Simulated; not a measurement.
The computed numbers are results of PBE, scalar-relativistic (collinear spin) in a plane-wave PAW code at 420 eV, Γ-centred 8×8×2 mesh, 0.05 eV Gaussian smearing; PAW files: the program's generated set soft_2.

A compound CrX2 has these computed properties.

```json
{
 "Space group": "Cmc2_1 (No. 36)",
 "Conventional cell": "a = 4.173 Å, b = 7.009 Å, c = 14.830 Å, α = 90.00°, β = 90.00°, γ = 90.00°",
 "Volume": "36.15 Å³/atom",
 "Band gap": "zero (metallic)",
 "Density of states at the Fermi level": "1.4 states/(eV·atom)",
 "Magnetic state": "ferromagnetic",
 "Site spin moments": "Cr 3.67 μB",
 "Spin moment of the cell": "8.00 μB",
 "Bader charges": "Cr 1.01; X -0.51 e",
 "Formation energy from the elements (0 K, uncorrected)": "-0.27 eV/atom"
}
```

Sites: Cr on 4a, X on 4a, X on 4a.

Problem. Which element is X?
A. I
B. Te
C. Sb
D. Cs

Solution. A. X is I, so the compound is CrI2.

The chain of runs began from a cell as deposited in COD, expanded in volume. The relaxation kept the space group but changed the cell's proportions, one axis by 10 % at equal volume, so the results may not describe the measured structure. The database's entry of this formula in the relaxed cell's space group, Cmc2_1, has axes of 3.915 × 7.560 × 13.553 Å and 33.43 Å³/atom (1973), the relaxed one 4.173 × 7.009 × 14.830 Å and 36.15.

Spin–orbit coupling, which matters for such heavy elements, is left out. The run wasn't fully tested for a lower electronic state. Site moments are of spin, integrated over atomic spheres. The structure is built of weakly bound layers, and this functional has no dispersion term, so their spacing and all that hangs on it (volume, the soft elastic constants, low modes, dielectric constants) are poorly given. Compounds of this kind are often insulators, Mott or charge-transfer ones with an open 3d shell, so the metal found may come from the functional, which lacks a U or exact exchange, or from the structure.

Run times: 8 of the runs behind this (inputs of 6 atoms) needed 57 s to 3.1 min of wall time each (median 2.3 min), on 4 threads of Arm Neoverse V2 or Intel Xeon 6975P-C (Granite Rapids). Launch command: `dft run input.yaml --threads 4 --pin off --max-ram 7168MiB --backend cpu --events-out ev --progress --plain --runs-dir out`. The hosts were shared with other jobs. The program was a development build.
